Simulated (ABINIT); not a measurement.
Crystal: HgS.

```
Hg S
1.0
     0.00000    2.92585    2.92585
     2.92585    0.00000    2.92585
     2.92585    2.92585    0.00000
Hg S
1 1
Direct
  0.00000 0.00000 0.00000
  0.75000 0.75000 0.75000
```

Measurements of this composition are mostly on another form, of space group No. 152.

Base run:

| Item | Value |
| --- | --- |
| Program | ABINIT 10.8.3 (patched build) |
| Functional | HSE03(Libxc) |
| Potentials or basis | SPMS NC PBE v1.0 |
| Cutoff | 626 eV |
| k mesh | 6 × 6 × 6 |
| Occupations | fermi-dirac, width 0.05 eV |
| Spin | no spin polarisation |

Its results: band gap on the k mesh 0.42 eV, direct.

The run is repeated on the same cell with these changes: functional from HSE03(Libxc) to PBE0-1/3. What comes out?

Band gap on the k mesh 1.72 eV, direct.

Caveats: exact exchange is summed on a coarse mesh, which widens gaps by tenths of an eV; spin-orbit coupling is left out, which moves the levels of the heavy elements; Libxc's HSE differs a little from that of other programs (some runs).

Wall time of the runs with 2 atoms in the input: HSE03 single point, 8 min; PBE0-1/3 single point, 9.6 min. They ran on 4 MPI ranks of AMD EPYC 7B13 (Zen 3). Launch command: `mpirun --bind-to none -np 4 abinit run.abi > log 2>&1`. This isn't a like-for-like benchmark. The hosts were shared with other jobs.
